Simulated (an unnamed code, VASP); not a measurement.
One calculation of ZrB, two programs

```
Zr B
1.0
     0.00000    2.45517    2.45517
     2.45517    0.00000    2.45517
     2.45517    2.45517    0.00000
Zr B
1 1
Direct
  0.00000 0.00000 0.00000
  0.50000 0.50000 0.50000
```

Alike in both runs: task single point; functional PBEsol; k mesh 14 × 14 × 14; occupations gaussian, width 0.1 eV; no spin polarisation.

```csv
,VASP,unnamed code
version,VASP 6.6.1,unnamed code
potentials or method,"VASP PAW PBE potentials, release 64 (Zr_sv, B)","scalar-relativistic, plane waves, PAW"
plane-wave cutoff (eV),520,420
valence electrons in the cell,15,15
```

The unnamed code gave:

- gap on the k mesh at the Fermi level (eV): none
- pressure (GPa): -4.7

Task: What did VASP give for the same quantities?

Result: gap on the k mesh at the Fermi level (eV): none; pressure (GPa): -4.5.

A gap of «none» marks a metal or a gap that the smearing closes. The functional is the same, so the differences come from potentials, cutoffs and numerics.

Caveats: the PAW data sets were made with another functional, which shifts forces and pressure a little (VASP).

Time and hardware:

- unnamed code: 2.1 s of wall time on 1 thread of an Arm Neoverse V1, started by `dft run input.yaml --threads 1 --pin off --max-ram 2560MiB --backend cpu --events-out ev --progress --plain --runs-dir out`.

Each time is that of a single run on a host shared with other jobs, which can slow it. A time includes anything else that the run computed. The unnamed code was a development build.
